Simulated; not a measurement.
**LaMg2, a database entry at a rescaled volume**

```
CELL_PARAMETERS angstrom
0.00000 4.38206 4.38206
4.38206 0.00000 4.38206
4.38206 4.38206 0.00000
ATOMIC_POSITIONS crystal
Mg 0.62500 0.62500 0.62500
Mg 0.12500 0.62500 0.62500
Mg 0.62500 0.62500 0.12500
Mg 0.62500 0.12500 0.62500
La 0.00000 0.00000 0.00000
La 0.25000 0.25000 0.25000
```

Level: PBE, no spin polarisation; 420 eV; 7×7×7 Γ-centred mesh; fermi-dirac occupations (width 0.1 eV); the program, fixed geometry.

Which element gives electrons and which takes them?

Bader charges in e: La +0.61, Mg -0.30. In the mean La gives up most and Mg takes most.

What do density and ELF say about some of the short contacts?

Mg–Mg at 3.10 Å: least valence density 0.11 e/Å³ and ELF 0.56 there. Mg–La at 3.63 Å: least valence density 0.09 e/Å³ and ELF 0.39 there. La–La at 3.79 Å: least valence density 0.07 e/Å³ and ELF 0.05 there. These are pseudo-fields; inside the PAW spheres they differ from the all-electron ones.

What is the formation energy?

-0.13 eV an atom against the elements' usual phases (free molecules for gases, crystals otherwise, with no correction for O₂ or N₂), so it is bound against them; other compounds may still compete. Relaxing would lower it.

Metal or insulator?

It is a metal, with about 5.9 states/eV a cell as the mean within 0.25 eV of the Fermi level.

Origin: a database entry at a rescaled volume. Caveats: f levels without a U or exact exchange are poorly placed.

Time and hardware: the run behind this (6 atoms in its input) took 23 s (wall time) on one thread (processor not recorded). The program was a development build.
